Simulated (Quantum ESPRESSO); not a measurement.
# Ag4Pt3 in Quantum ESPRESSO: notebook

Aim: see how the results for Ag4Pt3 move with the level of theory and the settings. Levels: PW91, PBE+D3(BJ). Tasks: work function.

All numbers are computed with Quantum ESPRESSO 7.5; they aren't measurements. Logs are shortened: lines on timing, memory, paths and dates and some standing lists are left out, and cuts for length are marked.

**1. The structure**

The cell holds a slab with vacuum, 7 atoms: a = 2.783 Å, b = 2.783 Å, c = 29.385 Å, α = 90.00°, β = 90.00°, γ = 120.00°.

**2. Work function, PW91**

Input file pw.in:

```
&CONTROL
  calculation = 'scf'
  prefix = 'pwscf'
  outdir = './tmp'
  pseudo_dir = './pseudo'
  tprnfor = .true.
  disk_io = 'low'
/
&SYSTEM
  ibrav = 0
  celldm(1) = 8
  nat = 7
  ntyp = 2
  ecutwfc = 50
  ecutrho = 250
  nbnd = 79
  input_dft = 'pw91'
  occupations = 'smearing'
  smearing = 'mv'
  degauss = 0.00734986
/
&ELECTRONS
  conv_thr = 7d-09
  electron_maxstep = 150
  mixing_beta = 0.3
  mixing_mode = 'local-TF'
  tqr = .true.
/
ATOMIC_SPECIES
Ag   107.8682 ag_pbe_v1.4.uspp.F.UPF
Pt   195.0840 pt_pbe_v1.4.uspp.F.UPF
CELL_PARAMETERS alat
  0.6573995316931   0.0000000000000   0.0000000000000
 -0.3286997658365   0.5693246948764   0.0000000000000
  0.0000000000000   0.0000000000000   6.9412758700096
ATOMIC_POSITIONS crystal
Ag     0.0000000000    0.0000000000    0.2552294816
Pt     0.6666666700    0.3333333400    0.3368196544
Ag     0.0000000000    0.0000000000    0.4184098272
Pt     0.6666666700    0.3333333400    0.5000000000
Ag     0.0000000000    0.0000000000    0.5815901728
Pt     0.6666666700    0.3333333400    0.6631803456
Ag     0.0000000000    0.0000000000    0.7447705184
K_POINTS automatic
11 11 1 0 0 0
```

Input file pp_density.in:

```
&INPUTPP
  prefix = 'pwscf'
  outdir = './tmp'
  filplot = 'density.dat'
  plot_num = 0
/
&PLOT
  nfile = 1
  filepp(1) = 'density.dat'
  iflag = 3
  output_format = 6
  fileout = 'density.cube'
/
```

Input file pp_potential.in:

```
&INPUTPP
  prefix = 'pwscf'
  outdir = './tmp'
  filplot = 'potential.dat'
  plot_num = 11
/
&PLOT
  nfile = 1
  filepp(1) = 'potential.dat'
  iflag = 3
  output_format = 6
  fileout = 'potential.cube'
/
```

Potentials or basis: GBRV 1.5 PBE.

The run is started by

```sh
$ OMP_NUM_THREADS=1 mpirun -n 2 pw.x -nk 2 -in pw.in > pw.out
$ OMP_NUM_THREADS=1 mpirun -n 1 pp.x -in pp_density.in > pp_density.out
$ OMP_NUM_THREADS=1 mpirun -n 1 pp.x -in pp_potential.in > pp_potential.out
```

pw.out:

```text
This program is part of the open-source Quantum ESPRESSO suite
     for quantum simulation of materials; please cite
         "P. Giannozzi et al., J. Phys.:Condens. Matter 21 395502 (2009);
         "P. Giannozzi et al., J. Phys.:Condens. Matter 29 465901 (2017);
         "P. Giannozzi et al., J. Chem. Phys. 152 154105 (2020);
     in publications or presentations arising from this work. More details at

     IMPORTANT: XC functional enforced from input :
     Exchange-correlation= PW91
                           (   1   4   2   2   0   0   0)
     Any further DFT definition will be discarded
     Please, verify this is what you really want

     Message from routine setup:
[... 7 lines left out ...]
     --------------------
     sticks:   dense  smooth     PW     G-vecs:    dense   smooth      PW
     Sum         475     379    121                88737    63579   10927

     Using Slab Decomposition

     bravais-lattice index     =            0
     lattice parameter (alat)  =       8.0000  a.u.
     unit-cell volume          =    1330.1441 (a.u.)^3
     number of atoms/cell      =            7
     number of atomic types    =            2
     number of electrons       =       124.00
     number of Kohn-Sham states=           79
     kinetic-energy cutoff     =      50.0000  Ry
     charge density cutoff     =     250.0000  Ry
     scf convergence threshold =      7.0E-09
     mixing beta               =       0.3000
     number of iterations used =            8  local-TF  mixing
     Exchange-correlation= PW91
                           (   1   4   2   2   0   0   0)

     celldm(1)=   8.000000  celldm(2)=   0.000000  celldm(3)=   0.000000
     celldm(4)=   0.000000  celldm(5)=   0.000000  celldm(6)=   0.000000

     crystal axes: (cart. coord. in units of alat)
               a(1) = (   0.657400   0.000000   0.000000 )
               a(2) = (  -0.328700   0.569325   0.000000 )
               a(3) = (   0.000000   0.000000   6.941276 )

     reciprocal axes: (cart. coord. in units 2 pi/alat)
               b(1) = (  1.521145  0.878233 -0.000000 )
               b(2) = (  0.000000  1.756467  0.000000 )
               b(3) = (  0.000000 -0.000000  0.144066 )

     PseudoPot. # 1 for Ag read from file:
     ag_pbe_v1.4.uspp.F.UPF
     Pseudo is Ultrasoft + core correction, Zval = 19.0
     Generated by new atomic code, or converted to UPF format
     Using radial grid of  887 points,  6 beta functions with:
                l(1) =   0
                l(2) =   0
                l(3) =   1
                l(4) =   1
                l(5) =   2
                l(6) =   2
     Q(r) pseudized with  6 coefficients,  rinner =    1.300   1.300   1.300
                                                       1.300   1.300

     PseudoPot. # 2 for Pt read from file:
     pt_pbe_v1.4.uspp.F.UPF
     Pseudo is Ultrasoft + core correction, Zval = 16.0
     Generated by new atomic code, or converted to UPF format
     Using radial grid of  985 points,  6 beta functions with:
                l(1) =   0
                l(2) =   0
                l(3) =   1
                l(4) =   1
                l(5) =   2
                l(6) =   2
     Q(r) pseudized with  8 coefficients,  rinner =    1.300   1.300   1.300
                                                       1.300   1.300

     atomic species   valence    mass     pseudopotential
     Ag               19.00   107.86820     Ag( 1.00)
     Pt               16.00   195.08400     Pt( 1.00)

     12 Sym. Ops. (no inversion) found

   Cartesian axes

     site n.     atom                  positions (alat units)
         1        Ag     tau(   1) = (   0.0000000   0.0000000   1.7716182  )
         2        Pt     tau(   2) = (   0.3286998   0.1897749   2.3379581  )
         3        Ag     tau(   3) = (   0.0000000   0.0000000   2.9042980  )
         4        Pt     tau(   4) = (   0.3286998   0.1897749   3.4706379  )
         5        Ag     tau(   5) = (   0.0000000   0.0000000   4.0369778  )
         6        Pt     tau(   6) = (   0.3286998   0.1897749   4.6033177  )
         7        Ag     tau(   7) = (   0.0000000   0.0000000   5.1696576  )

     number of k points=    16  Marzari-Vanderbilt smearing, width (Ry)=  0.0073
                       cart. coord. in units 2pi/alat
        k(    1) = (   0.0000000   0.0000000   0.0000000), wk =   0.0165289
        k(    2) = (   0.0000000   0.1596788   0.0000000), wk =   0.0991736
        k(    3) = (   0.0000000   0.3193576   0.0000000), wk =   0.0991736
        k(    4) = (   0.0000000   0.4790364   0.0000000), wk =   0.0991736
        k(    5) = (   0.0000000   0.6387152   0.0000000), wk =   0.0991736
        k(    6) = (   0.0000000   0.7983941   0.0000000), wk =   0.0991736
[... 8 lines left out ...]
        k(   15) = (   0.4148577   0.7185547   0.0000000), wk =   0.0991736
        k(   16) = (   0.4148577   0.8782335   0.0000000), wk =   0.0991736

     Dense  grid:    88737 G-vectors     FFT dimensions: (  27,  27, 288)

     Smooth grid:    63579 G-vectors     FFT dimensions: (  24,  24, 250)
     Real space treatment of Q(r)

     Initializing real-space augmentation for DENSE grid
     Message from routine real_space_q:
     integrated real space q too different from target q
     Largest difference:   0.000066 for atom type # 2

     Initial potential from superposition of free atoms

     starting charge     120.4998, renormalised to     124.0000

     negative rho (up, down):  5.578E-01 0.000E+00
     Starting wfcs are   88 randomized atomic wfcs

     Self-consistent Calculation

     iteration #  1     ecut=    50.00 Ry     beta= 0.30
     Davidson diagonalization with overlap
     ethr =  1.00E-02,  avg # of iterations =  6.4

     negative rho (up, down):  5.472E-01 0.000E+00
[... 148 lines left out ...]
     iteration # 18     ecut=    50.00 Ry     beta= 0.30
     Davidson diagonalization with overlap
     ethr =  3.98E-11,  avg # of iterations =  2.0

     negative rho (up, down):  5.183E-01 0.000E+00

     End of self-consistent calculation

          k = 0.0000 0.0000 0.0000 (  7847 PWs)   bands (ev):

   -82.7915 -82.7915 -82.6642 -82.6642 -46.2495 -46.2477 -46.2012 -46.2012
   -46.2011 -46.2011 -46.0955 -46.0955 -46.0827 -46.0827 -46.0827 -46.0827
   -43.1628 -43.1628 -43.1360 -43.1360 -43.1360 -43.1360 -43.1053 -43.0523
   -43.0522   0.3970   0.7477   1.1657   2.4468   2.4896   2.6679   2.6727
     4.4196   4.4196   4.4436   4.4436   4.5719   4.5809   4.5809   4.5813
     4.5813   4.6851   4.8508   4.8653   5.3819   5.3819   5.4917   5.4917
     5.7153   5.7153   5.7493   5.7493   5.9756   6.1743   6.1743   6.3437
     6.3437   6.4430   6.4430   7.1447   8.3234   8.3234   8.3738   8.3738
     8.3801   8.3801   8.6319   9.0117  13.4026  13.7717  14.1724  15.1639
    15.7962  17.2927  17.8899  20.0626  20.0799  22.3853  22.9724
[... 185 lines left out ...]
   -82.7693 -82.7693 -82.6419 -82.6419 -46.3543 -46.3540 -46.3172 -46.3171
   -46.2353 -46.2353 -46.2210 -46.2204 -46.1984 -46.1984 -46.0686 -46.0686
   -43.4354 -43.4089 -43.4089 -43.3696 -43.3430 -43.3430 -43.0577 -43.0047
   -43.0047   3.4647   3.4759   3.7130   3.7164   3.8319   3.9146   4.0145
     4.0795   4.1059   4.1331   4.2620   4.3404   4.4505   4.5125   4.6347
     4.6413   4.7098   4.7374   4.9629   4.9650   5.4233   5.5393   5.9272
     6.1138   6.3827   6.4079   6.7722   6.8190   6.8889   7.1487   7.1808
     7.2574   7.7220   7.9828   8.2036  12.7729  12.9919  13.3114  13.4276
    13.5722  13.7089  14.2165  15.1967  15.3115  15.4689  15.5522  15.8378
    16.6410  16.6628  17.1379  17.5370  18.0063  18.3629  18.7226

     the Fermi energy is     8.8189 ev

!    total energy              =   -1815.69551050 Ry
     estimated scf accuracy    <          6.5E-09 Ry
     smearing contrib. (-TS)   =      -0.00016169 Ry
     internal energy E=F+TS    =   -1815.69534881 Ry

     The total energy is F=E-TS. E is the sum of the following terms:
     one-electron contribution =  -14144.02439545 Ry
     hartree contribution      =    7109.48907195 Ry
     xc contribution           =    -287.89698061 Ry
     ewald contribution        =    5506.73695530 Ry

     convergence has been achieved in  18 iterations

     negative rho (up, down):  5.183E-01 0.000E+00

     Forces acting on atoms (cartesian axes, Ry/au):

     atom    1 type  1   force =     0.00000000    0.00000000   -0.00756152
     atom    2 type  2   force =    -0.00000000   -0.00000000    0.00169223
     atom    3 type  1   force =     0.00000000   -0.00000000    0.00026819
     atom    4 type  2   force =     0.00000000   -0.00000000    0.00000000
     atom    5 type  1   force =     0.00000000    0.00000000   -0.00026819
     atom    6 type  2   force =     0.00000000   -0.00000000   -0.00169223
     atom    7 type  1   force =     0.00000000    0.00000000    0.00756152

     Total force =     0.010965     Total SCF correction =     0.000123

=------------------------------------------------------------------------------=
   JOB DONE.
=------------------------------------------------------------------------------=
```

Run time: 2.6 min. Hardware: 2 MPI ranks of Arm Neoverse V2, shared host; peak memory 0.62 GiB.

Results:

```
Free energy                     : -24703.7959 eV
Largest force                   : 0.194 eV/Å
Band gap on the k mesh          : none (metal or under the smearing width)
Work function of the upper face : 4.94 eV
Work function of the lower face : 4.94 eV
```

Forces in eV/Å, atoms in the order of the input:
```
Ag   0.000  0.000 -0.194
Pt   0.000  0.000  0.044
Ag   0.000  0.000  0.007
Pt   0.000  0.000  0.000
Ag   0.000  0.000 -0.007
Pt   0.000  0.000 -0.044
Ag   0.000  0.000  0.194
```

Caveat: the potentials were made for another functional, which shifts forces and pressure; real space augmentation costs some meV and hundredths of eV per Å. The run has no spin-orbit coupling, so splittings on Pt are missing.

**3. Work function, PW91**

Edit pw.in of step 2 so:

```diff
@@ -7,2 +7,4 @@
   disk_io = 'low'
+  tefield = .true.
+  dipfield = .true.
 /
@@ -13,9 +15,12 @@
   ntyp = 2
-  ecutwfc = 50
-  ecutrho = 250
-  nbnd = 79
+  ecutwfc = 70
+  nbnd = 82
   input_dft = 'pw91'
   occupations = 'smearing'
-  smearing = 'mv'
-  degauss = 0.00734986
+  smearing = 'mp'
+  degauss = 0.00367493
+  edir = 3
+  emaxpos = 0.983
+  eopreg = 0.034
+  eamp = 0
 /
@@ -26,7 +31,6 @@
   mixing_mode = 'local-TF'
-  tqr = .true.
 /
 ATOMIC_SPECIES
-Ag   107.8682 ag_pbe_v1.4.uspp.F.UPF
-Pt   195.0840 pt_pbe_v1.4.uspp.F.UPF
+Ag   107.8682 Ag_ONCV_PBE-1.2.upf
+Pt   195.0840 Pt_ONCV_PBE-1.2.upf
 CELL_PARAMETERS alat
```

pp_density.in is that of step 2.

pp_potential.in is that of step 2.

Input file pp_elf.in:

```
&INPUTPP
  prefix = 'pwscf'
  outdir = './tmp'
  filplot = 'elf.dat'
  plot_num = 8
/
&PLOT
  nfile = 1
  filepp(1) = 'elf.dat'
  iflag = 3
  output_format = 6
  fileout = 'elf.cube'
/
```

Potentials or basis: SG15 PBE 1.2.

The run is started by

```sh
$ OMP_NUM_THREADS=1 mpirun -n 2 pw.x -nk 2 -in pw.in > pw.out
$ OMP_NUM_THREADS=1 mpirun -n 1 pp.x -in pp_density.in > pp_density.out
$ OMP_NUM_THREADS=1 mpirun -n 1 pp.x -in pp_potential.in > pp_potential.out
$ OMP_NUM_THREADS=1 mpirun -n 1 pp.x -in pp_elf.in > pp_elf.out
```

pw.out:

```text
This program is part of the open-source Quantum ESPRESSO suite
     for quantum simulation of materials; please cite
         "P. Giannozzi et al., J. Phys.:Condens. Matter 21 395502 (2009);
         "P. Giannozzi et al., J. Phys.:Condens. Matter 29 465901 (2017);
         "P. Giannozzi et al., J. Chem. Phys. 152 154105 (2020);
     in publications or presentations arising from this work. More details at

     Presently no symmetry can be used with electric field

     IMPORTANT: XC functional enforced from input :
     Exchange-correlation= PW91
                           (   1   4   2   2   0   0   0)
     Any further DFT definition will be discarded
     Please, verify this is what you really want

     K-points division:     npool     =       2
     Subspace diagonalization in iterative solution of the eigenvalue problem:
     a serial algorithm will be used

     G-vector sticks info
     --------------------
     sticks:   dense  smooth     PW     G-vecs:    dense   smooth      PW
     Sum         535     535    163               104749   104749   18905

     Using Slab Decomposition

     bravais-lattice index     =            0
     lattice parameter (alat)  =       8.0000  a.u.
     unit-cell volume          =    1330.1441 (a.u.)^3
     number of atoms/cell      =            7
     number of atomic types    =            2
     number of electrons       =       130.00
     number of Kohn-Sham states=           82
     kinetic-energy cutoff     =      70.0000  Ry
     charge density cutoff     =     280.0000  Ry
     scf convergence threshold =      7.0E-09
     mixing beta               =       0.3000
     number of iterations used =            8  local-TF  mixing
     Exchange-correlation= PW91
                           (   1   4   2   2   0   0   0)

     celldm(1)=   8.000000  celldm(2)=   0.000000  celldm(3)=   0.000000
     celldm(4)=   0.000000  celldm(5)=   0.000000  celldm(6)=   0.000000

     crystal axes: (cart. coord. in units of alat)
               a(1) = (   0.657400   0.000000   0.000000 )
               a(2) = (  -0.328700   0.569325   0.000000 )
               a(3) = (   0.000000   0.000000   6.941276 )

     reciprocal axes: (cart. coord. in units 2 pi/alat)
               b(1) = (  1.521145  0.878233 -0.000000 )
               b(2) = (  0.000000  1.756467  0.000000 )
               b(3) = (  0.000000 -0.000000  0.144066 )

[... 106 lines left out ...]

     Dense  grid:   104749 G-vectors     FFT dimensions: (  30,  30, 300)

     Initial potential from superposition of free atoms

     starting charge     129.7631, renormalised to     130.0000

     negative rho (up, down):  2.541E-04 0.000E+00

     Adding external electric field

     Computed dipole along edir(3) :
        Dipole               -0.0000 Ry au,         -0.0000 Debye
        Dipole field         -0.0000 Ry au,

        Potential amp.        0.0000 Ry
        Total length         53.6422 bohr

     Starting wfcs are random

     Self-consistent Calculation

     iteration #  1     ecut=    70.00 Ry     beta= 0.30
     Davidson diagonalization with overlap
     ethr =  1.00E-02,  avg # of iterations = 11.1

     Threshold (ethr) on eigenvalues was too large:
     Diagonalizing with lowered threshold

     Davidson diagonalization with overlap
     ethr =  1.57E-04,  avg # of iterations =  4.0

     negative rho (up, down):  3.139E-08 0.000E+00
[... 393 lines left out ...]
        Potential amp.        0.0000 Ry
        Total length         53.6422 bohr

     End of self-consistent calculation

          k = 0.0000 0.0000 0.0000 ( 12957 PWs)   bands (ev):

   -88.7611 -88.7314 -88.7314 -82.4547 -82.4546 -82.3369 -82.3369 -45.9534
   -45.9516 -45.8893 -45.8893 -45.8892 -45.8892 -45.7916 -45.7916 -45.7840
   -45.7840 -45.7840 -45.7840 -42.8102 -42.8102 -42.7910 -42.7910 -42.7910
   -42.7910 -42.7550 -42.7085 -42.7085   0.7842   1.1287   1.5444   2.8317
     2.8697   3.0470   3.0521   4.7825   4.7825   4.8062   4.8062   4.9299
     4.9299   4.9303   4.9303   4.9389   5.0597   5.2283   5.2413   5.7447
     5.7447   5.8503   5.8503   6.0739   6.0739   6.1025   6.1025   6.3640
     6.5547   6.5547   6.7155   6.7155   6.8159   6.8159   7.5298   8.7168
     8.7168   8.7613   8.7613   8.7684   8.7684   9.0160   9.3912  13.5016
    13.7774  14.4971  15.4354  16.0443  17.6178  18.0417  20.2216  20.4137
    22.6187  23.2372
[... 829 lines left out ...]
   -88.7414 -88.7116 -88.7116 -82.4359 -82.4359 -82.3181 -82.3181 -46.0625
   -46.0622 -45.9567 -45.9567 -45.9425 -45.9424 -45.9292 -45.9290 -45.8371
   -45.8371 -45.7691 -45.7691 -43.1197 -43.1009 -43.1009 -42.9050 -42.8859
   -42.8859 -42.7148 -42.6683 -42.6683   3.2038   3.2505   3.3104   3.4388
     3.5035   3.5448   3.5926   3.9354   4.1937   4.2451   4.4255   4.4420
     4.7701   5.1845   5.3828   5.4055   5.6004   5.6696   5.7358   5.9865
     6.0534   6.2282   6.2905   6.5049   6.8217   6.9577   7.2985   7.7060
     7.9436   7.9481   8.0866   8.2355   8.3733   8.3756   8.4695  10.2361
    10.2459  10.2561  10.3254  11.3824  12.5721  13.8894  15.4735  15.5951
    16.1759  16.3039  17.0045  17.1493  17.7926  17.9845  18.4878  18.6692
    19.5915  20.1760

     the Fermi energy is     9.1899 ev

!    total energy              =   -1879.07155099 Ry
     estimated scf accuracy    <          8.7E-10 Ry
     smearing contrib. (-TS)   =      -0.00015842 Ry
     internal energy E=F+TS    =   -1879.07139257 Ry

     The total energy is F=E-TS. E is the sum of the following terms:
     one-electron contribution =  -15869.41709352 Ry
     hartree contribution      =    7954.36012067 Ry
     xc contribution           =    -179.02804778 Ry
     ewald contribution        =    6215.01362805 Ry
     electric field correction =       0.00000000 Ry

     convergence has been achieved in  24 iterations

     Forces acting on atoms (cartesian axes, Ry/au):

     atom    1 type  1   force =    -0.00000000   -0.00000001   -0.00851000
     atom    2 type  2   force =    -0.00000000    0.00000000    0.00164140
     atom    3 type  1   force =    -0.00000000    0.00000001    0.00021058
     atom    4 type  2   force =     0.00000000   -0.00000001    0.00000001
     atom    5 type  1   force =     0.00000001    0.00000002   -0.00021054
     atom    6 type  2   force =    -0.00000000   -0.00000001   -0.00164141
     atom    7 type  1   force =    -0.00000000   -0.00000000    0.00850997

     Total force =     0.012260     Total SCF correction =     0.000311

=------------------------------------------------------------------------------=
   JOB DONE.
=------------------------------------------------------------------------------=
```

pp_potential.out:

```text
This program is part of the open-source Quantum ESPRESSO suite
     for quantum simulation of materials; please cite
         "P. Giannozzi et al., J. Phys.:Condens. Matter 21 395502 (2009);
         "P. Giannozzi et al., J. Phys.:Condens. Matter 29 465901 (2017);
         "P. Giannozzi et al., J. Chem. Phys. 152 154105 (2020);
     in publications or presentations arising from this work. More details at

[... 33 lines left out ...]
     Writing data to file  potential.dat
     Reading data from file  potential.dat

     Writing data to be plotted to file potential.cube
     Plot Type: 3D                     Output format: Gaussian cube

=------------------------------------------------------------------------------=
   JOB DONE.
=------------------------------------------------------------------------------=
```

It took 24 min on 2 MPI ranks of Arm Neoverse V2, shared host; peak memory 1.5 GiB.

Results:

| Item | Value |
| --- | --- |
| Free energy | -25566.0709 eV |
| Largest force | 0.219 eV/Å |
| Band gap on the k mesh | none (metal or under the smearing width) |
| Dipole across the slab | 0.00 D |
| Work function of the upper face | 4.96 eV |
| Work function of the lower face | 4.96 eV |

Forces on the atoms (eV/Å):
```
Ag   0.000  0.000 -0.219
Pt   0.000  0.000  0.042
Ag   0.000  0.000  0.005
Pt   0.000  0.000  0.000
Ag   0.000  0.000 -0.005
Pt   0.000  0.000 -0.042
Ag   0.000  0.000  0.219
```

Levels at points of the mesh, in eV from the Fermi level:
| k point | band 62 | band 63 | band 64 | band 65 | band 66 | band 67 | band 68 | band 69 |
| --- | --- | --- | --- | --- | --- | --- | --- | --- |
| (0.00, 0.00, 0.00) | -2.37 | -1.66 | -0.47 | -0.47 | -0.43 | -0.43 | -0.42 | -0.42 |

Caveat: the potentials were made for another functional, which shifts forces and pressure. Spin-orbit coupling is left out, which matters for the levels of Pt.

(Continued in part 2 of 2.)
